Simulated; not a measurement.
## AgBrO₃, space group R3m: cell relaxations under several functionals, step by step

Computed with an electronic-structure code, Python API.

Run as a notebook:

```python
import dft
import numpy as np
```

```python
config = {
    'kmesh': (6, 6, 6),
    'occupations': 'fixed',
    'fmax': 0.03,
}
```

```python
def edges_and_angles(cell):
    cell = np.asarray(cell)
    a, b, c = np.linalg.norm(cell, axis=1)
    cosines = cell[1] @ cell[2] / (b * c), cell[0] @ cell[2] / (a * c), cell[0] @ cell[1] / (a * b)
    return (a, b, c, *np.degrees(np.arccos(cosines)))
```

```python
xtal = (
    dft.Lattice.from_parameters(4.303792, 4.303792, 4.303792, alpha=81.38578, beta=81.38578, gamma=81.38578)
    .atom('Ag', (0.95935, 0.95935, 0.95935))
    .atom('Br', (0.49305, 0.49305, 0.49305))
    .atom('O', (0.09718, 0.56759, 0.56759))
    .atom('O', (0.56759, 0.56759, 0.09718))
    .atom('O', (0.56759, 0.09718, 0.56759))
)

xtal.resolved().tree()['lattice']
```

    ((4.303792, 0.0, 0.0), (0.6446251253830179, 4.255241946938966, 0.0),
     (0.6446251253830179, 0.5543259195976313, 4.2189817257071835))

```python
calc = (
    xtal.calculation()
    .basis(41 * dft.Ry)
    .kpoints(*config['kmesh'])
    .occupations(config['occupations'])
    .relax(cell=True, force_tolerance=config['fmax'])
)

levels = [('lda', 'none'), ('pbesol', 'd3bj'), ('blyp', 'd3bj')]
print('level            a       b       c    alpha   beta  gamma  V/atom  steps')
for name, dispersion in levels:
    seen = []
    run = calc.functional(name, dispersion=dispersion).session().plan()
    outcome = run.execute(on_event=lambda e: seen.append(e) if e['event'] == 'relax_step' else None)
    cell = outcome.lattice.cell_ang
    label = name if dispersion == 'none' else f'{name}+{dispersion}'
    print('{:13s} {:7.4f} {:7.4f} {:7.4f} {:6.2f} {:6.2f} {:6.2f}'.format(label, *edges_and_angles(cell)), f'{abs(np.linalg.det(cell)) / len(outcome.lattice.sites):7.3f} {len(seen):5d}')
```

    level            a       b       c    alpha   beta  gamma  V/atom  steps
    lda            4.1811  4.1811  4.1811  81.97  81.97  81.97  14.224     8
    pbesol+d3bj    4.2318  4.2318  4.2318  81.42  81.42  81.42  14.694     6
    blyp+d3bj      4.3319  4.3319  4.3319  81.97  81.97  81.97  15.821     6

From smallest to largest: LDA (14.22 Å³ an atom, -8.0 % against the start), PBEsol+D3BJ (14.69 Å³ an atom, -4.9 % against the start) and BLYP+D3BJ (15.82 Å³ an atom, +2.4 % against the start). The spread is 11.2 % in volume.

Notes:
- Edges and angles are those of the cell as typed, here a primitive one, not of the conventional cell.
- The structure comes from a database of computed cells and needn't be a stable or known phase.
- Run time: 2.9 min on 1 thread of Arm Neoverse V1 (shared host), peak memory 0.48 GiB.
